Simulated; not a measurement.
**La2GdScCl4O4: frames of a relaxation, 4 La, 2 Sc on the 6 sites of La, cell and atoms relaxed**

Level of theory: PBE, collinear spin, scalar-relativistic; plane waves to 420 eV (PAW set soft_2), k-mesh 2×2×2.

Positions in Å and forces in eV/Å; free energies count from the last frame, each frame in a plane-wave basis chosen at its own cell.

```
24
Lattice="3.941 0.000 7.458 3.941 0.000 -7.458 0.000 7.876 0.000" Properties=species:S:1:pos:R:3:forces:R:3 pbc="T T T" step=1 dE=3.430eV
Cl    3.911    0.061   -4.646    0.336   -0.444   -0.514
Cl    3.937   -0.024    2.793   -0.327   -0.293   -0.510
Cl    3.933    3.960   -4.765    0.327    0.263   -0.090
Cl    3.950    3.958    2.746   -0.307    0.234   -0.088
Cl    5.914    5.936   -2.725    0.244   -0.253    0.220
Cl    1.990    5.970   -2.708   -0.295   -0.337    0.256
Cl    5.916    1.897   -2.734    0.203    0.306    0.350
Cl    1.981    1.897   -2.786   -0.225    0.358    0.518
Gd    3.946    0.047   -1.233   -0.307   -0.671    0.730
Gd    3.921   -0.026    6.276    0.336    0.208   -0.089
La    3.957    3.900   -1.343   -0.402    0.536    0.433
Sc    3.937    3.961    6.152    0.092    0.043    3.492
Sc    1.993    5.918    1.315    0.354   -0.167   -3.821
La    5.917    5.907    1.282   -0.287    0.013   -0.092
La    1.971    1.948    1.301   -0.253    0.077   -0.167
La    5.904    1.946    1.298    0.220    0.129   -0.214
O     5.891    0.014   -0.023   -0.041   -0.202   -0.111
O     1.982    0.021   -0.050   -0.028   -1.222    0.894
O     5.899    3.927   -0.012    1.297   -0.010   -1.005
O     1.975    3.940    0.026   -1.240    1.115   -0.215
O     3.921    5.966    7.438    1.170   -1.428    0.104
O     3.911    5.921   -0.022   -0.902    0.166    0.875
O     3.927    1.921    0.016    0.137    0.186   -0.324
O     3.946    1.882    7.430   -0.101    1.393   -0.629
```

```
24
Lattice="3.914 -0.006 7.235 3.986 -0.009 -7.273 -0.015 7.902 0.002" Properties=species:S:1:pos:R:3:forces:R:3 pbc="T T T" step=9 dE=0.000eV
Cl    4.035   -0.035   -4.663    0.000   -0.001   -0.001
Cl    3.852   -0.079    2.556    0.000    0.002    0.002
Cl    4.007    3.954   -4.599    0.000    0.001    0.001
Cl    3.872    3.989    2.524    0.001    0.000    0.001
Cl    5.987    5.948   -2.514   -0.002   -0.001   -0.002
Cl    1.961    5.989   -2.655   -0.002   -0.002    0.000
Cl    5.991    1.918   -2.613    0.001    0.002    0.000
Cl    1.961    1.879   -2.642   -0.002    0.001    0.000
Gd    3.964   -0.003   -1.223    0.019   -0.002   -0.009
Gd    3.878   -0.003    6.059   -0.017    0.005   -0.002
La    3.955    3.934   -1.367    0.015    0.005   -0.001
Sc    3.865    3.959    6.452   -0.028   -0.003   -0.001
Sc    1.991    5.936    0.744    0.013    0.007   -0.003
La    5.894    5.930    1.308    0.001   -0.001   -0.006
La    1.984    1.964    1.282   -0.002   -0.001    0.011
La    5.901    1.953    1.303    0.000   -0.001   -0.005
O     5.933   -0.016   -0.014    0.001    0.003    0.008
O     1.953   -0.079   -0.062   -0.004   -0.004    0.001
O     5.992    3.952    0.005    0.007    0.000   -0.001
O     1.886    4.025   -0.058    0.003   -0.004    0.002
O     3.968    5.880    7.250    0.008    0.000   -0.001
O     3.863    5.933   -0.069   -0.015    0.000    0.007
O     3.932    1.948   -0.059   -0.004   -0.003    0.002
O     3.918    2.031    7.229    0.009   -0.004   -0.006
```

Caveats: Gd without a U keeps its half-filled shell, but its 4f levels lie too near the Fermi level; open f or d shells may hold a state above the lowest.

Time and hardware: the PBE cell relaxation behind this (24 atoms in its input) needed 2.4 min on 8 threads of Arm Neoverse V2, with a peak memory of 2.9 GiB. Command: `dft run input.yaml --threads 8 --pin off --max-ram 14336MiB --backend cpu --events-out ev --progress --plain --runs-dir out`. The host was shared, so the time is rough. The program was a development build.
